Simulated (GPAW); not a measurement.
Write an ASE script for GPAW 26.7.0 that does the following.

```
Task                : band structure
Functional          : PBEsol
Potentials or basis : PAW data sets generated in the run's folder for this functional
Cutoff              : 800 eV
Basis               : pw
k mesh              : 7 × 7 × 7
Occupations         : fermi-dirac, width 0.05 eV
Spin                : no spin polarisation
Hubbard terms       : Cu d U = 8 eV
Maxiter             : 150
Band path           : GXMGZRAZ,XR,MA
Band points         : 60
```

CuF2:

```
Cu F
1.0
     3.74701    0.00000    0.00000
     0.00000    3.74701    0.00000
     0.00000    0.00000    3.60731
Cu F
1 2
Direct
  0.00000 0.00000 0.00000
  0.00000 0.50000 0.00000
  0.50000 0.00000 0.00000
```

The cell comes from a database or a generator and needn't be the stable form of this composition.

The input as run:

run.py

```python
from ase import Atoms
from ase.dft.bandgap import bandgap
from ase.io import write
from ase.units import GPa
from gpaw import GPAW, PW, setup_paths

setup_paths.insert(0, '.')

atoms = Atoms(['Cu', 'F', 'F'],
              cell=[[3.747011, 0.0, 0.0],
                    [0.0, 3.747011, 0.0],
                    [0.0, 0.0, 3.607305]],
              scaled_positions=[[0.0, 0.0, 0.0],
                                [0.0, 0.5, 0.0],
                                [0.5, 0.0, 0.0]],
              pbc=True)

calc = GPAW(mode=PW(800),
            xc='PBEsol',
            kpts={'size': (7, 7, 7), 'gamma': True},
            occupations={'name': 'fermi-dirac', 'width': 0.05},
            setups={'Cu': ':d,8.0'},
            nbands=25,
            convergence={'density': 1e-05, 'energy': 1e-05},
            maxiter=150,
            txt='gpaw.txt')
atoms.calc = calc
energy = atoms.get_potential_energy()
forces = atoms.get_forces()
stress = atoms.get_stress()
calc.write('gs.gpw')
write('result.traj', atoms)
print(f'Energy: {energy:.6f} eV')
print('Forces (eV/A):')
print(forces.round(4))
print('Stress (GPa):', (stress / GPa).round(3))
print('Fermi level:', round(calc.get_fermi_level(), 4), 'eV')
print(f'Gap: {bandgap(calc)[0]:.4f} eV, direct: {bandgap(calc, direct=True)[0]:.4f} eV')

path = atoms.cell.bandpath('GXMGZRAZ,XR,MA', npoints=60, eps=1e-4)
bs_calc = calc.fixed_density(kpts=path, symmetry='off', nbands=39,
                             convergence={'bands': 'CBM+6.0', 'eigenstates': 1e-6}, txt='bands.txt')
bs = bs_calc.band_structure()
bs.write('bs.json')
print(f'Gap on the path: {bandgap(bs_calc)[0]:.4f} eV')
```

Potentials or basis: PAW data sets generated in the run's folder for this functional, pw.

Command:

```bash
$ gpaw-setup -f PBEsol Cu F
$ OMP_NUM_THREADS=1 python run.py
```

It gave:

```
Pressure                : -3.4 GPa
Band gap along the path : none (metal or under the smearing width)
```

Caveat: with these Cu and Au data sets, volumes or pressures lay over 1.5 % or 2 GPa off other programs in two to four cells of ten; an odd number of electrons without spin polarisation forces a metal; a magnetic or distorted state may lie lower; the run has no spin polarisation; U without spin polarisation on a metal has little footing.

Run time: 49 s on 1 thread of AMD EPYC 7R43 64-Core Processor (Zen 3) (shared host), peak memory 0.37 GiB.
